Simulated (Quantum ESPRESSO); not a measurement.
# TiSeS (P3m1) in Quantum ESPRESSO: reference runs

Aim: a first look at TiSeS with PBEsol, on the cell as given and on a disturbed one.

All numbers are computed with Quantum ESPRESSO 7.5; they aren't measurements. Logs are shortened: lines on timing, memory, paths and dates and some standing lists are left out, and cuts for length are marked.

**1. The crystal as given**

Symmetry: P3m1, No. 156, trigonal system. Conventional cell: a = 3.488 Å, b = 3.488 Å, c = 6.182 Å, α = 90.00°, β = 90.00°, γ = 120.00°. Se (site symmetry 3m) is surrounded by 3 Ti at 2.57 Å. Ti (site symmetry 3m) is surrounded by 3 S at 2.41 Å and 3 Se at 2.57 Å. S (site symmetry 3m) is surrounded by 3 Ti at 2.41 Å.

The cell comes from a database or a generator and needn't be the stable form of this composition.

**2. Single point, PBEsol**

pw.in reads:

```
&CONTROL
  calculation = 'scf'
  prefix = 'pwscf'
  outdir = './tmp'
  pseudo_dir = './pseudo'
  tprnfor = .true.
  tstress = .true.
  disk_io = 'low'
/
&SYSTEM
  ibrav = 0
  celldm(1) = 8
  nat = 3
  ntyp = 3
  ecutwfc = 45
  ecutrho = 360
  nbnd = 19
  occupations = 'smearing'
  smearing = 'fd'
  degauss = 0.00367493
/
&ELECTRONS
  conv_thr = 6d-10
  electron_maxstep = 120
  mixing_beta = 0.5
/
ATOMIC_SPECIES
Se    78.9710 se_pbesol_v1.uspp.F.UPF
Ti    47.8670 ti_pbesol_v1.4.uspp.F.UPF
S     32.0600 s_pbesol_v1.4.uspp.F.UPF
CELL_PARAMETERS alat
  0.8239838915086   0.0000000000000   0.0000000000000
 -0.4119919457425   0.7135909823443   0.0000000000000
  0.0000000000000   0.0000000000000   1.4602607648795
ATOMIC_POSITIONS crystal
Se     0.6666666667    0.3333333333    0.2432106800
Ti     0.3333333333    0.6666666667    0.9859768000
S      0.0000000000    0.0000000000    0.7708135100
K_POINTS automatic
9 9 5 0 0 0
```

pp_density.in reads:

```
&INPUTPP
  prefix = 'pwscf'
  outdir = './tmp'
  filplot = 'density.dat'
  plot_num = 0
/
&PLOT
  nfile = 1
  filepp(1) = 'density.dat'
  iflag = 3
  output_format = 6
  fileout = 'density.cube'
/
```

pp_potential.in reads:

```
&INPUTPP
  prefix = 'pwscf'
  outdir = './tmp'
  filplot = 'potential.dat'
  plot_num = 11
/
&PLOT
  nfile = 1
  filepp(1) = 'potential.dat'
  iflag = 3
  output_format = 6
  fileout = 'potential.cube'
/
```

Potentials or basis: GBRV 1.5 PBEsol.

Launch:

```sh
$ OMP_NUM_THREADS=1 mpirun -n 2 pw.x -nk 2 -in pw.in > pw.out
$ OMP_NUM_THREADS=1 mpirun -n 1 pp.x -in pp_density.in > pp_density.out
$ OMP_NUM_THREADS=1 mpirun -n 1 pp.x -in pp_potential.in > pp_potential.out
```

pw.out:

```text
This program is part of the open-source Quantum ESPRESSO suite
     for quantum simulation of materials; please cite
[... 6 lines left out ...]
     using ibrav=0 with symmetry is DISCOURAGED, use correct ibrav instead

     K-points division:     npool     =       2
     Subspace diagonalization in iterative solution of the eigenvalue problem:
     a serial algorithm will be used

     G-vector sticks info
     --------------------
     sticks:   dense  smooth     PW     G-vecs:    dense   smooth      PW
     Sum        1069     547    163                50759    17959    2997

     Using Slab Decomposition

     bravais-lattice index     =            0
     lattice parameter (alat)  =       8.0000  a.u.
     unit-cell volume          =     439.6109 (a.u.)^3
     number of atoms/cell      =            3
     number of atomic types    =            3
     number of electrons       =        24.00
     number of Kohn-Sham states=           19
     kinetic-energy cutoff     =      45.0000  Ry
     charge density cutoff     =     360.0000  Ry
     scf convergence threshold =      6.0E-10
     mixing beta               =       0.5000
     number of iterations used =            8  plain     mixing
     Exchange-correlation= SLA  PW   PSX  PSC
                           (   1   4  10   8   0   0   0)

     celldm(1)=   8.000000  celldm(2)=   0.000000  celldm(3)=   0.000000
     celldm(4)=   0.000000  celldm(5)=   0.000000  celldm(6)=   0.000000

     crystal axes: (cart. coord. in units of alat)
               a(1) = (   0.823984   0.000000   0.000000 )
               a(2) = (  -0.411992   0.713591   0.000000 )
               a(3) = (   0.000000   0.000000   1.460261 )

     reciprocal axes: (cart. coord. in units 2 pi/alat)
               b(1) = (  1.213616  0.700682 -0.000000 )
               b(2) = (  0.000000  1.401363  0.000000 )
               b(3) = (  0.000000 -0.000000  0.684809 )

     PseudoPot. # 1 for Se read from file:
     se_pbesol_v1.uspp.F.UPF
     Pseudo is Ultrasoft + core correction, Zval =  6.0
     Generated by new atomic code, or converted to UPF format
     Using radial grid of  877 points,  6 beta functions with:
                l(1) =   0
                l(2) =   0
                l(3) =   1
                l(4) =   1
                l(5) =   2
                l(6) =   2
     Q(r) pseudized with  8 coefficients,  rinner =    1.300   1.300   1.300
                                                       1.300   1.300

     PseudoPot. # 2 for Ti read from file:
     ti_pbesol_v1.4.uspp.F.UPF
     Pseudo is Ultrasoft + core correction, Zval = 12.0
     Generated by new atomic code, or converted to UPF format
     Using radial grid of  851 points,  6 beta functions with:
                l(1) =   0
                l(2) =   0
                l(3) =   1
                l(4) =   1
                l(5) =   2
                l(6) =   2
     Q(r) pseudized with  6 coefficients,  rinner =    1.000   1.000   1.000
                                                       1.000   1.000

     PseudoPot. # 3 for S  read from file:
     s_pbesol_v1.4.uspp.F.UPF
     Pseudo is Ultrasoft + core correction, Zval =  6.0
     Generated by new atomic code, or converted to UPF format
     Using radial grid of  907 points,  6 beta functions with:
                l(1) =   0
                l(2) =   0
                l(3) =   1
                l(4) =   1
                l(5) =   2
                l(6) =   2
     Q(r) pseudized with  8 coefficients,  rinner =    1.300   1.300   1.300
                                                       1.300   1.300

     atomic species   valence    mass     pseudopotential
     Se                6.00    78.97100     Se( 1.00)
     Ti               12.00    47.86700     Ti( 1.00)
     S                 6.00    32.06000     S ( 1.00)

      6 Sym. Ops. (no inversion) found

   Cartesian axes

     site n.     atom                  positions (alat units)
         1        Se     tau(   1) = (   0.4119919   0.2378637   0.3551510  )
         2        Ti     tau(   2) = (  -0.0000000   0.4757273   1.4397832  )
         3        S      tau(   3) = (   0.0000000   0.0000000   1.1255887  )

     number of k points=    50  Fermi-Dirac smearing, width (Ry)=  0.0037
                       cart. coord. in units 2pi/alat
        k(    1) = (   0.0000000   0.0000000   0.0000000), wk =   0.0049383
        k(    2) = (   0.0000000   0.0000000   0.1369618), wk =   0.0098765
        k(    3) = (   0.0000000   0.0000000   0.2739237), wk =   0.0098765
        k(    4) = (   0.0000000   0.1557070   0.0000000), wk =   0.0296296
        k(    5) = (   0.0000000   0.1557070   0.1369618), wk =   0.0296296
        k(    6) = (   0.0000000   0.1557070   0.2739237), wk =   0.0296296
[... 42 lines left out ...]
        k(   49) = (  -0.2696924  -0.6228280   0.1369618), wk =   0.0592593
        k(   50) = (  -0.2696924  -0.6228280   0.2739237), wk =   0.0592593

     Dense  grid:    50759 G-vectors     FFT dimensions: (  40,  40,  72)

     Smooth grid:    17959 G-vectors     FFT dimensions: (  30,  30,  50)

     Check: negative core charge=   -0.000005

     Initial potential from superposition of free atoms

     starting charge      22.9999, renormalised to      24.0000

     negative rho (up, down):  1.429E-03 0.000E+00
     Starting wfcs are   18 randomized atomic wfcs +    1 random wfcs

     Self-consistent Calculation

     iteration #  1     ecut=    45.00 Ry     beta= 0.50
     Davidson diagonalization with overlap
     ethr =  1.00E-02,  avg # of iterations =  4.9

     Threshold (ethr) on eigenvalues was too large:
     Diagonalizing with lowered threshold

     Davidson diagonalization with overlap
     ethr =  8.69E-04,  avg # of iterations =  1.5

     negative rho (up, down):  1.292E-03 0.000E+00

     total energy              =    -186.66256624 Ry
     estimated scf accuracy    <       0.23646223 Ry

     iteration #  2     ecut=    45.00 Ry     beta= 0.50
     Davidson diagonalization with overlap
     ethr =  9.85E-04,  avg # of iterations =  2.1

     negative rho (up, down):  1.350E-03 0.000E+00

     total energy              =    -186.66957681 Ry
     estimated scf accuracy    <       0.24800374 Ry

     iteration #  3     ecut=    45.00 Ry     beta= 0.50
     Davidson diagonalization with overlap
     ethr =  9.85E-04,  avg # of iterations =  1.8

     negative rho (up, down):  1.163E-03 0.000E+00

     total energy              =    -186.70173636 Ry
     estimated scf accuracy    <       0.26893310 Ry

     iteration #  4     ecut=    45.00 Ry     beta= 0.50
     Davidson diagonalization with overlap
     ethr =  9.85E-04,  avg # of iterations =  1.1

     negative rho (up, down):  1.076E-03 0.000E+00

     total energy              =    -186.73292293 Ry
     estimated scf accuracy    <       0.00400119 Ry

     iteration #  5     ecut=    45.00 Ry     beta= 0.50
     Davidson diagonalization with overlap
     ethr =  1.67E-05,  avg # of iterations =  4.9

     negative rho (up, down):  1.041E-03 0.000E+00

     total energy              =    -186.73342878 Ry
     estimated scf accuracy    <       0.00090415 Ry

     iteration #  6     ecut=    45.00 Ry     beta= 0.50
     Davidson diagonalization with overlap
     ethr =  3.77E-06,  avg # of iterations =  3.6
[... 15 lines left out ...]
     iteration #  8     ecut=    45.00 Ry     beta= 0.50
     Davidson diagonalization with overlap
     ethr =  7.20E-08,  avg # of iterations =  3.9

     negative rho (up, down):  1.019E-03 0.000E+00

     total energy              =    -186.73360050 Ry
     estimated scf accuracy    <       0.00000037 Ry

     iteration #  9     ecut=    45.00 Ry     beta= 0.50
     Davidson diagonalization with overlap
     ethr =  1.53E-09,  avg # of iterations =  4.8

     negative rho (up, down):  1.019E-03 0.000E+00

     total energy              =    -186.73360125 Ry
     estimated scf accuracy    <       0.00000010 Ry

     iteration # 10     ecut=    45.00 Ry     beta= 0.50
     Davidson diagonalization with overlap
     ethr =  4.15E-10,  avg # of iterations =  2.3

     negative rho (up, down):  1.019E-03 0.000E+00

     total energy              =    -186.73360126 Ry
     estimated scf accuracy    <          4.0E-09 Ry

     iteration # 11     ecut=    45.00 Ry     beta= 0.50
     Davidson diagonalization with overlap
     ethr =  1.68E-11,  avg # of iterations =  5.8

     negative rho (up, down):  1.019E-03 0.000E+00

     End of self-consistent calculation

          k = 0.0000 0.0000 0.0000 (  2251 PWs)   bands (ev):

   -50.4311 -26.7625 -26.7407 -26.7407  -6.8023  -5.4347   1.8479   4.2173
     4.2173   6.5229   7.3088   7.3088   7.3840   7.3840   7.8722  10.4954
    10.4954  12.5757  12.9578

          k = 0.0000 0.0000 0.1370 (  2215 PWs)   bands (ev):

   -50.4311 -26.7626 -26.7407 -26.7407  -6.7467  -5.5292   2.1186   4.2236
     4.2236   5.8891   7.2768   7.2768   7.3818   7.3818   8.0867  10.5511
    10.5511  12.7565  13.3686

          k = 0.0000 0.0000 0.2739 (  2209 PWs)   bands (ev):

   -50.4311 -26.7626 -26.7407 -26.7407  -6.6364  -5.7002   2.7197   4.2339
     4.2339   4.9083   7.2274   7.2274   7.3770   7.3770   8.2537  10.6414
    10.6414  12.9579  14.3379

          k = 0.0000 0.1557 0.0000 (  2226 PWs)   bands (ev):

   -50.4300 -26.7601 -26.7531 -26.7435  -6.6655  -5.3929   2.0182   3.9166
     4.2565   6.1152   6.6167   6.6365   7.5518   7.9944   8.1373  10.0832
    10.4041  13.1990  13.7765

          k = 0.0000 0.1557 0.1370 (  2230 PWs)   bands (ev):

   -50.4300 -26.7601 -26.7531 -26.7435  -6.6119  -5.4803   2.2635   3.8960
     4.2519   5.9528   6.2287   6.6511   7.5513   8.0033   8.3881  10.0905
    10.3573  13.4083  14.1089

          k = 0.0000 0.1557 0.2739 (  2206 PWs)   bands (ev):

   -50.4300 -26.7602 -26.7531 -26.7435  -6.5032  -5.6428   2.8381   3.7306
     4.2643   5.3574   6.0715   6.6119   7.5598   7.9883   8.5943  10.0799
    10.4421  13.6546  14.9612

          k = 0.0000 0.3114 0.0000 (  2230 PWs)   bands (ev):

   -50.4273 -26.7848 -26.7535 -26.7507  -6.2883  -5.2863   2.4920   3.3499
     4.3271   4.5297   6.0725   6.3317   7.3936   8.3378   8.3697  10.0062
    10.3534  13.9725  14.5541

          k = 0.0000 0.3114 0.1370 (  2228 PWs)   bands (ev):

   -50.4273 -26.7848 -26.7535 -26.7507  -6.2447  -5.3488   2.5801   3.4134
     4.3072   4.4244   6.1168   6.2928   7.3331   8.3729   8.6335   9.7031
    10.2288  14.0199  14.6468
[... 223 lines left out ...]
          k =-0.1348-0.3893 0.2739 (  2241 PWs)   bands (ev):

   -50.4252 -26.8051 -26.7601 -26.7485  -5.8198  -5.3818   2.7207   3.2382
     4.0693   4.3844   5.3464   5.6147   7.6171   8.1863   8.7128   9.9404
    10.0833  14.1041  15.0466

          k =-0.1348-0.5450 0.1370 (  2244 PWs)   bands (ev):

   -50.4226 -26.8319 -26.7691 -26.7426  -5.4290  -5.1803   2.2649   2.9673
     3.9924   4.2066   4.9245   5.2050   7.5714   8.3171   8.5806  10.0679
    10.7376  13.1655  14.7776

          k =-0.1348-0.5450 0.2739 (  2246 PWs)   bands (ev):

   -50.4226 -26.8319 -26.7691 -26.7426  -5.3820  -5.2267   2.1955   2.7689
     4.1216   4.3256   5.1175   5.2692   7.4701   8.3148   8.5836  10.0298
    10.6526  13.0547  14.2113

          k =-0.2697-0.6228 0.1370 (  2249 PWs)   bands (ev):

   -50.4212 -26.8300 -26.7902 -26.7395  -5.1820  -5.0922   2.3095   2.8549
     3.6182   4.2604   4.4792   4.8671   7.9105   8.3371   8.5541   9.7520
    10.4581  13.5219  14.9192

          k =-0.2697-0.6228 0.2739 (  2247 PWs)   bands (ev):

   -50.4212 -26.8300 -26.7902 -26.7395  -5.1739  -5.0972   2.2773   2.7113
     3.6577   4.1785   4.7288   4.9617   7.8136   8.2929   8.4945   9.8782
    10.7056  13.5064  14.4339

     the Fermi energy is     6.9906 ev

!    total energy              =    -186.73360127 Ry
     estimated scf accuracy    <          3.8E-10 Ry
     smearing contrib. (-TS)   =      -0.00035831 Ry
     internal energy E=F+TS    =    -186.73324296 Ry

     The total energy is F=E-TS. E is the sum of the following terms:
     one-electron contribution =     -91.20935717 Ry
     hartree contribution      =      52.95466360 Ry
     xc contribution           =     -55.60207115 Ry
     ewald contribution        =     -92.87647824 Ry

     convergence has been achieved in  11 iterations

     negative rho (up, down):  1.019E-03 0.000E+00

     Forces acting on atoms (cartesian axes, Ry/au):

     atom    1 type  1   force =     0.00000000    0.00000000    0.00146569
     atom    2 type  2   force =     0.00000000   -0.00000000   -0.00620865
     atom    3 type  3   force =     0.00000000    0.00000000    0.00474297

     Total force =     0.007949     Total SCF correction =     0.000038

     Computing stress (Cartesian axis) and pressure

     negative rho (up, down):  1.019E-03 0.000E+00
          total   stress  (Ry/bohr**3)                   (kbar)     P=      -27.87
  -0.00024455   0.00000000  -0.00000000          -35.97        0.00       -0.00
   0.00000000  -0.00024455  -0.00000000            0.00      -35.97       -0.00
   0.00000000   0.00000000  -0.00007922            0.00        0.00      -11.65

=------------------------------------------------------------------------------=
   JOB DONE.
=------------------------------------------------------------------------------=
```

Run time: 44 s. Hardware: 2 MPI ranks of Intel Xeon Platinum 8259CL at 2.50GHz (Skylake/Cascade Lake), shared host; peak memory 0.32 GiB.

What came out:

```yaml
Free_energy: -2540.6401 eV
Pressure: -2.8 GPa
Largest_force: 0.160 eV/Å
Band_gap_on_the_k_mesh: none (metal or under the smearing width)
```

Forces in eV/Å, atoms in the order of the input:
```
Se   0.000  0.000  0.038
Ti   0.000  0.000 -0.160
S    0.000  0.000  0.122
```

Stress tensor (GPa, compression positive):
```
-3.60  0.00  0.00
 0.00 -3.60  0.00
 0.00  0.00 -1.17
```

Caveat: this functional lacks dispersion, which binds the layers, so the pressure and a relaxed spacing across them are unreliable.

**3. Single point, PBEsol (atoms moved at random, drawn with an rms of 0.05 Å)**

pw.in reads:

```
&CONTROL
  calculation = 'scf'
  prefix = 'pwscf'
  outdir = './tmp'
  pseudo_dir = './pseudo'
  tprnfor = .true.
  tstress = .true.
  disk_io = 'nowf'
/
&SYSTEM
  ibrav = 0
  nat = 3
  ntyp = 3
  ecutwfc = 45
  ecutrho = 360
  nbnd = 19
  occupations = 'smearing'
  smearing = 'fd'
  degauss = 0.00367493
/
&ELECTRONS
  conv_thr = 6d-10
  electron_maxstep = 120
  mixing_beta = 0.5
/
ATOMIC_SPECIES
Se    78.9710 se_pbesol_v1.uspp.F.UPF
Ti    47.8670 ti_pbesol_v1.4.uspp.F.UPF
S     32.0600 s_pbesol_v1.4.uspp.F.UPF
CELL_PARAMETERS angstrom
   3.4882679803    0.0000000000    0.0000000000
  -1.7441339901    3.0209286861    0.0000000000
   0.0000000000    0.0000000000    6.1818937500
ATOMIC_POSITIONS crystal
Se     0.6671300000    0.3216940000    0.2439620000
Ti     0.3251480000    0.6568700000    0.9934580000
S      0.0138260000    0.0243400000    0.7710970000
K_POINTS automatic
9 9 5 0 0 0
```

Potentials or basis: GBRV 1.5 PBEsol.

Launch:

```sh
$ OMP_NUM_THREADS=1 mpirun -n 2 pw.x -nk 2 -in pw.in > pw.out
```

pw.out:

```text
This program is part of the open-source Quantum ESPRESSO suite
     for quantum simulation of materials; please cite
         "P. Giannozzi et al., J. Phys.:Condens. Matter 21 395502 (2009);
         "P. Giannozzi et al., J. Phys.:Condens. Matter 29 465901 (2017);
         "P. Giannozzi et al., J. Chem. Phys. 152 154105 (2020);
     in publications or presentations arising from this work. More details at

     K-points division:     npool     =       2
     Subspace diagonalization in iterative solution of the eigenvalue problem:
     a serial algorithm will be used

     G-vector sticks info
     --------------------
     sticks:   dense  smooth     PW     G-vecs:    dense   smooth      PW
     Sum        1069     547    163                50759    17959    2997

     Using Slab Decomposition

     bravais-lattice index     =            0
     lattice parameter (alat)  =       6.5919  a.u.
     unit-cell volume          =     439.6109 (a.u.)^3
     number of atoms/cell      =            3
     number of atomic types    =            3
     number of electrons       =        24.00
[... 199 lines left out ...]
     End of self-consistent calculation

     Number of k-points >= 100: set verbosity='high' to print the bands.

     the Fermi energy is     6.9497 ev

!    total energy              =    -186.73044029 Ry
     estimated scf accuracy    <          3.5E-10 Ry
     smearing contrib. (-TS)   =      -0.00035771 Ry
     internal energy E=F+TS    =    -186.73008258 Ry

     The total energy is F=E-TS. E is the sum of the following terms:
     one-electron contribution =     -91.06896566 Ry
     hartree contribution      =      52.88161228 Ry
     xc contribution           =     -55.60470643 Ry
     ewald contribution        =     -92.93802278 Ry

     convergence has been achieved in  11 iterations

     negative rho (up, down):  7.091E-04 0.000E+00

     Forces acting on atoms (cartesian axes, Ry/au):

     atom    1 type  1   force =    -0.00316651    0.00930311    0.01220748
     atom    2 type  2   force =     0.00258473    0.00817799   -0.02372902
     atom    3 type  3   force =     0.00058178   -0.01748110    0.01152155

     Total force =     0.036344     Total SCF correction =     0.000039

     Computing stress (Cartesian axis) and pressure

     negative rho (up, down):  7.091E-04 0.000E+00
          total   stress  (Ry/bohr**3)                   (kbar)     P=      -25.35
  -0.00027289   0.00000779  -0.00002433          -40.14        1.15       -3.58
   0.00000779  -0.00019165   0.00016226            1.15      -28.19       23.87
  -0.00002433   0.00016226  -0.00005238           -3.58       23.87       -7.71

=------------------------------------------------------------------------------=
   JOB DONE.
=------------------------------------------------------------------------------=
```

Wall time 97 s (2 MPI ranks of Intel Xeon Platinum 8259CL at 2.50GHz (Skylake/Cascade Lake), shared host); peak memory 0.42 GiB.

Results:

```yaml
Free_energy: -2540.5971 eV
Pressure: -2.5 GPa
Largest_force: 0.649 eV/Å
Band_gap_on_the_k_mesh: none (metal or under the smearing width)
```

Forces on the atoms (eV/Å):
```
Se  -0.081  0.239  0.314
Ti   0.066  0.210 -0.610
S    0.015 -0.449  0.296
```

Stress tensor (GPa, compression positive):
```
-4.01  0.11 -0.36
 0.11 -2.82  2.39
-0.36  2.39 -0.77
```
